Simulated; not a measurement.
# YHg: strain energy, fitted

YHg, Pm-3m, a = 3.705 Å. The structure is a COD entry; whether it is the stable form wasn't checked. The program: r2SCAN, PAW, 500 eV, Γ-centred 14×14×14 mesh on 2 atoms, Gaussian smearing 0.10 eV; no spin polarisation. Series: biaxial strain in the a-b plane, c and atoms relaxed; x is the strain in per cent. y is the free energy over the unstrained cell, V0 = 25.421 Å³/atom.

| x (%) | y (meV/atom) |
| --- | --- |
| -6.0 | ? |
| -4.0 | 21.84 |
| -2.0 | 5.82 |
| 0.0 | 0.00 |
| 2.0 | 6.21 |
| 4.0 | 24.41 |
| 6.0 | 53.28 |

**Question.** Fit y = c2 x² + c3 x³ to the other rows, turn c2 into a modulus, and predict the missing energy.

**Answer.** Least squares on the rows shown. y = 1.4250 x² + 0.010828 x³. In eV per unit strain² c2 is 14.25; M is the biaxial modulus (E = M V0 ε²): 14.25 × 160.2 / (25.421) = 90 GPa. With a term in x⁴ added, the coefficient of x² becomes 1.516, 6 % more, which shows how far this figure hangs on the form. At x = -6.0 the fit asked for gives 48.96 meV/atom. The run gave 44.80 meV/atom, so the fit is 4.16 meV/atom too high, 7.8 % of the span of the series, against an rms of 0.50 meV/atom on the fitted rows. The row lies outside the fitted range. With a term in x⁴ added, a fit to the same known rows predicts 44.54 meV/atom, so most of the miss is curvature that the known rows already hold.

Spin–orbit coupling is left out, which can shift energies with elements as heavy as these.

Wall-clock times with 2 atoms in the input, where recorded: r2SCAN single point, 15 s on one thread of Arm Neoverse V1; r2SCAN cell relaxation (6 runs), 2 to 3.4 min each on one thread of Arm Neoverse V2. Launch command: `dft run input.yaml --threads 1 --pin off --max-ram 2560MiB --backend cpu --events-out ev --progress --plain --runs-dir out`. Each time covers all that its run computed. The hosts were shared, so the times are rough. The program was a development build.
